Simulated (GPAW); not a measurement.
Here is a GPAW 26.7.0 calculation.

Contents of run.py:

```python
from ase.dft.bandgap import bandgap
from ase.io import read, write
from ase.units import GPa
from gpaw import GPAW, PW

atoms = read('POSCAR')

calc = GPAW(mode=PW(800),
            xc='PBE',
            kpts={'size': (7, 7, 5), 'gamma': True},
            occupations={'name': 'fermi-dirac', 'width': 0.05},
            nbands=43,
            convergence={'density': 1e-05, 'energy': 1e-05},
            maxiter=150,
            txt='gpaw.txt')
atoms.calc = calc
energy = atoms.get_potential_energy()
forces = atoms.get_forces()
stress = atoms.get_stress()
calc.write('gs.gpw')
write('result.traj', atoms)
print(f'Energy: {energy:.6f} eV')
print('Forces (eV/A):')
print(forces.round(4))
print('Stress (GPa):', (stress / GPa).round(3))
print('Fermi level:', round(calc.get_fermi_level(), 4), 'eV')
print(f'Gap: {bandgap(calc)[0]:.4f} eV, direct: {bandgap(calc, direct=True)[0]:.4f} eV')

path = atoms.cell.bandpath('GXMGZRAZ,XR,MA', npoints=80, eps=1e-4)
bs_calc = calc.fixed_density(kpts=path, symmetry='off', nbands=61,
                             convergence={'bands': 'CBM+6.0', 'eigenstates': 1e-6}, txt='bands.txt')
bs = bs_calc.band_structure()
bs.write('bs.json')
print(f'Gap on the path: {bandgap(bs_calc)[0]:.4f} eV')
```

POSCAR

```
ZrO2
1.0
    3.5961000000      0.0000000000      0.0000000000
    0.0000000000      3.5961000000      0.0000000000
    0.0000000000      0.0000000000      5.1770000000
Zr O
2 4
Direct
    0.5000000000      0.5000000000      0.5000000000
    0.0000000000      0.0000000000      0.0000000000
    0.5000000000      0.0000000000      0.7970000000
    0.5000000000      0.0000000000      0.2970000000
    0.0000000000      0.5000000000      0.7030000000
    0.0000000000      0.5000000000      0.2030000000
```

Potentials or basis: GPAW PAW data sets (gpaw-data 1.2.1), pw.

Launch:

```sh
$ OMP_NUM_THREADS=1 python run.py
```

**Question.** Predict the band gap along the path.

**Answer.** 4.01 eV, indirect (least direct gap 4.12 eV).

**Question.** Predict the band gap on the k mesh.

**Answer.** 4.01 eV, indirect (least direct gap 4.12 eV).

**Question.** What does it give for the pressure?

**Answer.** 3.2 GPa.

**Question.** Predict the largest force.

**Answer.** 0.081 eV/Å.

Forces in eV/Å, atoms in the order of the input:
```
Zr   0.000  0.000  0.000
Zr   0.000  0.000  0.000
O    0.000  0.000  0.081
O    0.000  0.000  0.081
O    0.000  0.000 -0.081
O    0.000  0.000 -0.081
```

Expect the measured gap to be larger: semilocal functionals such as PBE lack the derivative discontinuity.

The PBE band structure behind this (6 atoms in its input) took 3.6 min of wall time on one thread of Arm Neoverse V2. The host was shared, so the time is rough.
